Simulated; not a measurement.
Electrostatic potentials at the N nuclei in Li₄Ca₂MgSi₂N₆

Cell: a computed structure from the Materials Project (it need not be an observed phase).

Space group C2/m (No. 12); a = 5.9285, b = 9.8262, c = 5.6435 Å, β = 94.94°.

```
site  Wyckoff  site symmetry       x       y       z
  Li       8j              1  0.6611  0.3290  0.6247
  Ca       4g              2  0.5000  0.8220  0.0000
  Mg       2a            2/m  0.0000  0.0000  0.0000
  Si       4i              m  0.3217  0.0000  0.3670
 N10       4i              m  0.6221  0.0000  0.3131
 N12       8j              1  0.1780  0.8554  0.2521
```

One atom of each set is listed; the run and its k-mesh use a cell of 15 atoms with edges of 5.74, 5.74, 5.64 Å.

All values are calculated (DFT, r2SCAN, plane waves and PAW, scalar-relativistic, 500 eV cutoff, Γ-centred 6×6×5 k-points, Fermi–Dirac smearing 0.02 eV), not measured.

The potential at a nucleus is that of all electrons and the other nuclei. A higher potential binds the core electrons more strongly, so differences between sites of one element are the initial-state part of core-level shifts.

Question: Rank the N sites by the potential at the nucleus, lowest first, and give each against the lowest.
A. N12: 1 Si at 1.75 Å, 3 Li at 2.13–2.20 Å, 1 Mg at 2.21 Å; also 2 Ca at 2.43–2.50 Å
B. N10: 2 Si at 1.81–1.83 Å, 2 Li at 2.13 Å; also 2 Ca at 2.55 Å, 1 Mg at 2.97 Å

Answer: A (0.00 V), B (0.43 V).

The largest force is 0.3 eV/Å, so the atoms aren't at the calculated equilibrium and relaxing them would move these values.

The run behind this (15 atoms in its input) took 75 s of wall time on one thread of Arm Neoverse V2. The command was `dft run input.yaml --threads 1 --pin off --max-ram 2560MiB --backend cpu --events-out ev --progress --plain --runs-dir out`. The host was shared with other jobs. The program was a development build.
